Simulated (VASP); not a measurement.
CaF2, 3 atoms in the cell. Symmetry: P4/mmm, No. 123, tetragonal system. The conventional cell has a = 3.750 Å, b = 3.750 Å, c = 3.023 Å, α = 90.00°, β = 90.00°, γ = 90.00°. Ca (site symmetry 4/mmm) has 8 F at 2.41 Å as nearest neighbours. F (site symmetry mmm) is surrounded by 4 Ca at 2.41 Å and 4 F at 2.65 Å. The cell comes from a database or a generator and needn't be the stable form of this composition.

```yaml
Program: VASP 6.6.1
Task: single point
Functional: PBEsol
Potentials_or_basis: VASP PAW PBE potentials, release 64 (Ca_sv, F)
Cutoff: 520 eV
k_mesh: 2 × 2 × 4
Occupations: gaussian, width 0.1 eV
Spin: collinear spin, typed start
Starting_moments: "[0.0, 0.0, -0.1] μB"
Dipole_correction: no
Further_INCAR_settings: ALGO = Fast; EDIFF = 1e-06; NBANDS = 23
```

Potentials or basis: VASP PAW PBE potentials, release 64 (Ca_sv, F).

Run with:

```bash
$ cat potpaw_PBE.64/Ca_sv/POTCAR potpaw_PBE.64/F/POTCAR > POTCAR
$ mpirun -np 1 vasp_std > vasp.out
```

Hardware: 1 thread of Intel(R) Xeon(R) Platinum 8375C CPU @ 2.90GHz (Ice Lake) (shared host).

How long does it take, and how much memory?

It took 32 s on 1 thread of Intel(R) Xeon(R) Platinum 8375C CPU @ 2.90GHz (Ice Lake) (shared host), peak memory 0.17 GiB. Counts: scf iterations 15, k points 12.
